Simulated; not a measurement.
# BaO2 (I4/mmm) in the unnamed code: convergence with k mesh

Aim: find how far k mesh must go before the results for BaO2 settle, at PBE0. This setting moves, with any that are tied to it; all else stays.

Everything below comes from runs of the unnamed code. Logs are shortened: lines on timing, memory, paths and dates and some standing lists are left out, and cuts for length are marked.

## Step 1: The crystal as given

Symmetry: I4/mmm, No. 139, tetragonal system. The conventional cell has a = 3.802 Å, b = 3.802 Å, c = 6.779 Å, α = 90.00°, β = 90.00°, γ = 90.00°. Around Ba (site symmetry 4/mmm) lie 10 O at 2.65 to 2.79 Å. O (site symmetry 4mm) is surrounded by 1 O at 1.48 Å.

## Step 2: With k mesh 3 × 3 × 3

input.yaml

```yaml
crystal:
  lattice:
    - [-1.9008, 1.9008, 3.3893]
    - [1.9008, -1.9008, 3.3893]
    - [1.9008, 1.9008, -3.3893]
  atoms:
    - { symbol: Ba, position: [0.0, 0.0, 0.0] }
    - { symbol: O, position: [0.6093, 0.6093, 0.0] }
    - { symbol: O, position: [0.3907, 0.3907, 0.0] }
hamiltonian:
  xc: pbe0
  pseudopotentials: { kind: paw, source: jth }
kpoints:
  mp_grid: { grid: [3, 3, 3] }
scf:
  occupations: { method: gaussian, width: 0.05 }
output:
  forces: true
  stress: true
  eigenvalues: true
```

Potentials or basis: JTH PAW.

Command:

```bash
dft run input.yaml --threads 2 --pin off --max-ram 5632MiB --backend cpu --events-out ev --progress --plain --runs-dir out
```

The program printed:

```text
Warning: the checks of this Ba dataset prove no rule for summing its radial tables, as where they were carried onto another mesh than they were made on, and Gregory's rule is taken, under which a leading mesh point left out moves its sums only by what lay on the interval it spanned. That does not make them correct, and they differ from Quantum ESPRESSO's on this file; a re-export a fraction of a mesh step off can move them. hamiltonian.pseudopotentials.radial_quadrature: simpson_from_first_knot sums it by `pw.x`'s rule; on a PAW file no value gives `pw.x`'s numbers. What more to know: hamiltonian.pseudopotentials.radial_quadrature, in the input reference
Warning: the checks of this O dataset prove no rule for summing its radial tables, as where they were carried onto another mesh than they were made on, and Gregory's rule is taken, under which a leading mesh point left out moves its sums only by what lay on the interval it spanned. That does not make them correct, and they differ from Quantum ESPRESSO's on this file; a re-export a fraction of a mesh step off can move them. hamiltonian.pseudopotentials.radial_quadrature: simpson_from_first_knot sums it by `pw.x`'s rule; on a PAW file no value gives `pw.x`'s numbers. What more to know: hamiltonian.pseudopotentials.radial_quadrature, in the input reference
Warning: output.stress: scf.convergence.dr2_threshold = 1e-7 eV (the SCF's general default) is looser than the 3e-10 eV advised for a printed stress (1e-10 eV for each atom of the cell: 3). What an SCF threshold leaves in a stress goes as its square root, and in the free energy as the threshold itself, and one threshold admits the most on a small cell: of the crystals measured, under no hybrid functional and no lock of the moments, on runs that ended without the residual-converged pass, on stresses that held no estimate of that error, the worst erred by over 100 MPa in a component at 1e-7 eV an atom and by under 5 at 1e-10. Set scf.convergence.dr2_threshold to 3e-10 eV or tighter. The threshold is an SCF's pass mark: one that does not reach it within its budget of iterations ends unconverged, or closes short of it on a stop that the run arms, and scf.convergence.dr2_threshold's page says what that costs each kind of run
Warning: output.stress: scf.exx.energy_threshold = 1e-6 eV is looser than the 3e-8 eV advised for a stress under a hybrid functional (1e-8 eV for each atom of the cell: 3). Every SCF of the exchange loop can meet its threshold on dr2 while the loop round them stops early: no threshold on dr2 bounds what that leaves in the stress. Set scf.exx.energy_threshold to 3e-8 eV or tighter. The threshold is the loop's pass mark: a loop that does not reach it within its budget of cycles ends unconverged, and scf.exx.energy_threshold's page has the law
Warning: RAYON_NUM_THREADS=2 ignored (pool sized by the plan → 2); use --threads N
Engine: dft, aarch64-unknown-linux-gnu
Pseudopotentials: kind: paw
Pseudopotential: Ba, paw, valence charge 10, recommended cutoff 660 eV (normal), Ba.paw
Pseudopotential: O, paw, valence charge 6, recommended cutoff 1380 eV (normal), O.paw
Functional definition: PBE0
  parameter a = 0.25
  parameter kappa = 0.804
  parameter beta = 0.06672455060314922
  exchange = (1 - a)*pbe_x(kappa = kappa, mu = beta*pi^2/3) + a*exact_x
  correlation = pbe_c(beta = beta)
Crystal: 3 atoms, lattice volume = 48.983 Å³
Basis set: ecut = 1380 eV, 5697 PW (Γ), exchange–correlation on 108×108×108 points (8 copies of the dense FFT grid, shifted against one another)
Bands: 15, of which v1, the nominal top of the filled ones, is band 11 counted from 1 (10 counted from 0)
Symmetry: 16 space group operations
Space group: I4/mmm (ITA 139), of the structure as read, at distance tolerance 3.7e-5 Å
k-points: 6 of 27
Non-local potential: Ba, projectors of the file, l = 0: 2, l = 1: 2, l = 2: 2
Non-local potential: O, projectors of the file, l = 0: 2, l = 1: 2
PAW form: soft (Blöchl's): semilocal exchange-correlation on the pseudo side does not see the compensation charge
PAW frozen core: Ba, regenerated for the run's functional, and the local potential with it (the file was generated under x = pbe(κ = 0.804, μ = 0.2195149727645171), c = pbe(β = 0.06672455060314922))
PAW frozen core: O, regenerated for the run's functional, and the local potential with it (the file was generated under x = pbe(κ = 0.804, μ = 0.2195149727645171), c = pbe(β = 0.06672455060314922))
PAW one-centre angular grid: Ba, 590 points (default); XC on 64 Gauss nodes
PAW one-centre angular grid: O, 110 points (default); XC on 64 Gauss nodes
Initial density: superposition of atomic densities (chi_scale 0.1, normalization cell, long waves kept (reshape's long-wave potential 0.00 eV rms))
Initial wavefunctions: pseudopotential atomic-orbital guess
Functional: x = pbe(κ = 0.804, μ = 0.2195149727645171), c = pbe(β = 0.06672455060314922), warm-up for x = 0.75 pbe(κ = 0.804, μ = 0.2195149727645171) + 0.25 exact, c = pbe(β = 0.06672455060314922)
[... 28 lines left out ...]
SCF iter   3: F=—  HF=-7073.435847 eV  |F-HF|=—  |Δ(HF+E_count)|=   1.80e-7  Δρ=2.36e-6  dr2=1.63e-9  ethr=1.51e-10  ⟨swp⟩=3.8  Hψ=257  notcnv=0
SCF iter   4: F=-7073.435847 eV  HF=-7073.435847 eV  |F-HF|=8.55e-11  |Δ(HF+E_count)|=   3.97e-9  Δρ=8.04e-7  dr2=2.20e-10  ethr=5.88e-12  ⟨swp⟩=4.0  Hψ=239  notcnv=0
SCF 3 converged in 4 iterations: F = -7073.435847 eV  dr2 = 2.20e-10
  Residual-converged pass: ⟨swp⟩=3.0  Hψ=196  notcnv=0  max |occ|·‖R‖ = 5.3e-7 eV (tolerance 5.4e-7 eV)  dr2=2.18e-10  dr2_onsite=1.55e-11  max |Δocc| = 0.0e0
hybrid outer 2: dexx = +2.222e-7 eV, tail = 7.30e-10 eV, Δε = 2.67e-3 eV (about 3.23e-5 eV left of the loop's levels), ΔF = 2.51e-3 eV/Å (tail 1.26e-4)
hybrid SCF converged: 2 outer / 9 inner (+4 warm-up), last move |dexx| = 2.22e-7 eV, tail = 7.30e-10 eV
Stability not checked: this state was not tested for a lower state beside it, because the functional holds exact exchange (a hybrid, or Hartree-Fock), whose exchange loop this test does not read (fock_operator; see scf.lower_state_search)
Free energy (F): -7073.435847 eV
Frozen-core exchange: fock
Harris-Foulkes:  -7073.435847 eV  (|F-HF|=8.55e-11)
Internal energy: -7073.435847 eV  (E = F + TS)
E sigma→0 (E₀):  -7073.435847 eV
Fermi energy:    9.631658 eV
--- Per-component energies (eV) ---
  E_band       = -68.880329
  E_kinetic    = 659.965619
  E_local      = -959.133335  (includes V_loc(G=0)·N_el)
  E_nonlocal   = 12.783611
  E_hartree    = 345.127695
  E_xc         = -325.375999
  E_vxc        = -334.187114  (∫ρ·V_xc dr)
  E_exx        = -66.532074  (= α·E_x^exact, valence–valence)
  E_paw        = -5451.415192  (= ΣΔE_a)
  E_vpaw       = -5.499942  (= ΣTr[D̂ρ^β])
  E_aug_tail   = -0.000033  (compensation charges beyond the density's cutoff)
  E_ewald      = -1288.653188
  E_core_change = -0.202952  (= ΣΔE_core)
  E_smearing   = -0.000000  (= −TS)
  E_closure    = -0.000000  (closes the sum)
  Σ components = -7073.435847   (vs F -7073.435847, Δ=0.00e0)
--- Forces (eV/Å), atoms counted from 1 ---
  atom   1  Ba     0.00000000     0.00000000    -0.00000000
  atom   2  O      0.00000000     0.00000000    -0.68348782
  atom   3  O      0.00000000     0.00000000     0.68348782
  max |Σ_I F_I| component: 2.22e-16 eV/Å
--- Stress (GPa, compression-positive) ---
        1.998491       0.000000      -0.000000
        0.000000       1.998491       0.000000
        0.000000      -0.000000      -0.020650
  P = ⅓ Tr σ = 1.3254 GPa (13.254 kbar)
--- Band table (eV; the first three rows and the last of 6) ---
  k-point 0: bands = ["-20.2835", "-14.8392", "-8.2445", "-3.8586", "-3.8586", "-3.8408", "1.2076", "3.6206", "3.6206", "6.1007", "6.1007", "13.0860", "14.4556", "15.9836", "17.2266"]
  k-point 1: bands = ["-19.9226", "-15.1592", "-8.5386", "-4.6265", "-4.5390", "-3.6567", "1.6762", "3.0182", "3.8958", "5.2312", "7.1751", "15.6965", "16.3133", "16.6408", "16.9669"]
  k-point 2: bands = ["-20.0277", "-15.1907", "-8.3853", "-4.2763", "-4.0562", "-3.6842", "2.2878", "2.6445", "2.7131", "6.6176", "6.7382", "13.8235", "14.7160", "15.8246", "17.3255"]
  k-point 5: bands = ["-19.9334", "-15.2333", "-9.0568", "-4.1916", "-3.8174", "-3.4365", "2.0375", "2.7012", "2.7843", "7.0612", "7.1533", "14.2121", "14.8508", "15.8578", "17.6250"]
```

Wall time 26 s (2 threads of Arm Neoverse V2, shared host); peak memory 0.94 GiB.

What came out:

```yaml
Free_energy: -7073.4358 eV
Pressure: 1.3 GPa
Largest_force: 0.683 eV/Å
Band_gap_on_the_k_mesh: 4.91 eV, indirect (least direct gap 5.02 eV)
```

## Step 3: With k mesh 4 × 4 × 4

input.yaml, as its differences from that of step 2:

```diff
@@ -13,3 +13,3 @@
 kpoints:
-  mp_grid: { grid: [3, 3, 3] }
+  mp_grid: { grid: [4, 4, 4] }
 scf:
```

Potentials or basis: JTH PAW.

Command:

```bash
dft run input.yaml --threads 2 --pin off --max-ram 5632MiB --backend cpu --events-out ev --progress --plain --runs-dir out
```

It took 55 s on 2 threads of Arm Neoverse V2, shared host; peak memory 4.4 GiB.

What came out:

```yaml
Free_energy: -7073.4328 eV
Pressure: 1.4 GPa
Largest_force: 0.680 eV/Å
Band_gap_on_the_k_mesh: 4.51 eV, direct
```

## Step 4: With k mesh 5 × 5 × 5

input.yaml, as its differences from that of step 3:

```diff
@@ -13,3 +13,3 @@
 kpoints:
-  mp_grid: { grid: [4, 4, 4] }
+  mp_grid: { grid: [5, 5, 5] }
 scf:
```

Command:

```bash
dft run input.yaml --threads 2 --pin off --max-ram 5632MiB --backend cpu --events-out ev --progress --plain --runs-dir out
```

Run time: 2.2 min. Hardware: 2 threads of Arm Neoverse V2, shared host; peak memory 5.1 GiB.

Results:

| Property | Result |
| --- | --- |
| Free energy | -7073.4333 eV |
| Pressure | 1.4 GPa |
| Largest force | 0.681 eV/Å |
| Band gap on the k mesh | 4.65 eV, indirect (least direct gap 4.69 eV) |

## Step 5: With k mesh 6 × 6 × 6

input.yaml, as its differences from that of step 4:

```diff
@@ -13,3 +13,3 @@
 kpoints:
-  mp_grid: { grid: [5, 5, 5] }
+  mp_grid: { grid: [6, 6, 6] }
 scf:
```

Command:

```bash
dft run input.yaml --threads 2 --pin off --max-ram 5632MiB --backend cpu --events-out ev --progress --plain --runs-dir out
```

Run time: 7 min. Hardware: 2 threads of Arm Neoverse V2, shared host; peak memory 4.1 GiB.

What came out:

- Free energy: -7073.4333 eV
- Pressure: 1.4 GPa
- Largest force: 0.681 eV/Å
- Band gap on the k mesh: 4.51 eV, direct

## Step 6: With k mesh 7 × 7 × 7

input.yaml, as its differences from that of step 5:

```diff
@@ -13,3 +13,3 @@
 kpoints:
-  mp_grid: { grid: [6, 6, 6] }
+  mp_grid: { grid: [7, 7, 7] }
 scf:
```

Potentials or basis: JTH PAW.

Command:

```bash
dft run input.yaml --threads 2 --pin off --max-ram 5632MiB --backend cpu --events-out ev --progress --plain --runs-dir out
```

It took 13 min on 2 threads of Arm Neoverse V2, shared host.

The calculation hadn't finished when its time ran out.

## Step 7: The series at a glance

```
   k mesh  energy less the tightest run, at zero smearing (meV/atom)  pressure (GPa)  largest force (eV/Å)  gap on the mesh (eV)  SCF cycles  CPU time (s)  peak memory (GiB)
3 × 3 × 3                                                      -0.85            1.33                 0.683                 4.913          13            49               0.94
4 × 4 × 4                                                       0.17            1.37                 0.680                 4.509          14           110                4.4
5 × 5 × 5                                                      -0.01            1.36                 0.681                 4.654          13           260                5.1
6 × 6 × 6                                                       0.00            1.36                 0.681                 4.509          13           830                4.1
7 × 7 × 7                                      timed out after 760 s               -                     -                     -           -             -                  -
```

Against the tightest run, the energy stays within 1 meV/atom from 3 × 3 × 3 on; the pressure stays within 0.1 GPa from 3 × 3 × 3 on; the largest force stays within 0.005 eV/Å from 3 × 3 × 3 on. Not settled before the last step: the gap on the mesh (to 0.01 eV). Meshes of other sizes hit other points, so gaps and Fermi surfaces needn't settle smoothly. The tightest run that finished is the yardstick and may itself not be fully converged.

Caveats: this barium file gives pressures and gaps apart from those of other sets; spin-orbit coupling is left out, which moves the levels of the heavy elements; the thresholds are loose for stress.
